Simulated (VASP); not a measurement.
Crystal: TlCl.

```
Tl Cl
1.0
     0.00000    3.21955    3.21955
     3.21955    0.00000    3.21955
     3.21955    3.21955    0.00000
Tl Cl
1 1
Cartesian
  0.0000 0.0000 0.0000
  3.2196 3.2196 3.2196
```

The cell comes from a database or a generator and needn't be the stable form of this composition.

Base run:

| Item | Value |
| --- | --- |
| Program | VASP 6.6.1 |
| Functional | AM05 |
| Potentials or basis | VASP PAW PBE potentials, release 64 (Tl_d, Cl) |
| Cutoff | 520 eV |
| k mesh | 7 × 7 × 7 |
| Occupations | fermi-dirac, width 0.05 eV |
| Spin | no spin polarisation |

Its results: band gap on the k mesh 2.73 eV, direct; pressure -0.1 GPa.

Q: After a change of settings the same cell gave: band gap on the k mesh 2.92 eV, direct; pressure 2.6 GPa. Which change was it?
A. functional from AM05 to PW91
B. functional from AM05 to RPBE
C. functional from AM05 to BLYP
D. functional from AM05 to r2SCAN

A: B.

RPBE binds less tightly than AM05, so the same cell stands under more pressure.

Caveats: the PAW data sets were made with another functional, which shifts forces and pressure a little; spin-orbit coupling is left out, which as a rule narrows the gap of such compounds by several tenths of an eV; the mesh misses the band edges, which the band path finds closer together.

Runs at the PBE level aren't shown here.

Time and hardware: 10 timed runs behind this (inputs of 2 atoms) needed 50 s to 4.1 min of wall time each (median 53 s), on one MPI rank of Intel Xeon 6975P-C (Granite Rapids). Of these: PW91 band structure, 52 s; AM05 band structure, 54 s; BLYP band structure, 58 s; r2SCAN band structure, 3.6 min. The times give a sense of scale, and aren't a controlled comparison. The hosts were shared, so the times are rough.
